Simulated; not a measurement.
Bulk crystal (SnSb) after relaxation:

```
CELL_PARAMETERS angstrom
0.00000 3.04360 3.04360
3.04360 0.00000 3.04360
3.04360 3.04360 0.00000
ATOMIC_POSITIONS crystal
Sn 0.00000 0.00000 0.00000
Sb 0.50000 0.50000 0.50000
```

Miller indices refer to the conventional cell of Fm-3m (No. 225), a = 6.087 Å, b = 6.087 Å, c = 6.087 Å, α = 90.00°, β = 90.00°, γ = 90.00°.

Consider the (110) slab of 6 planes, 10.8 Å thick with 15 Å of vacuum as cut; outer planes SnSb (top) and SnSb (bottom), all atoms relaxed.

Computed with DFT PBEsol, scalar-relativistic, plane waves, PAW. Plane waves to 420 eV, a k mesh through Γ of 8×6×1 on the computed 12-atom cell and Gaussian smearing (0.10 eV); no spin polarisation. The cell repeats along c with a dipole correction in the vacuum.

The work function read from the bulk's Fermi level differs by 0.18 eV, so the slab's middle doesn't match the bulk reference (too thin, or relaxed to another structure or magnetic state).

**Question.** Estimate the surface energy (mean of both faces).

**Answer.** 0.51 J/m².

**Question.** Estimate the work function.

**Answer.** 4.34 eV.

**Question.** The top two planes lie 2.152 Å apart in the bulk. How does relaxation change this?

**Answer.** The spacing becomes 1.975 Å (-8.2 %), and the top plane rumples by 0.070 Å.

Spin-orbit coupling is left out, which matters for the bands of heavy elements.

Wall times, where recorded: PBEsol cell relaxation (2 atoms), 19 s; PBEsol single point (2 runs, 2 to 12 atoms), 11 s to 2.2 min each; PBEsol relaxation (12 atoms), 11 min. They ran on one thread (processor not recorded). The times give a sense of scale, and aren't a controlled comparison. The program was a development build.
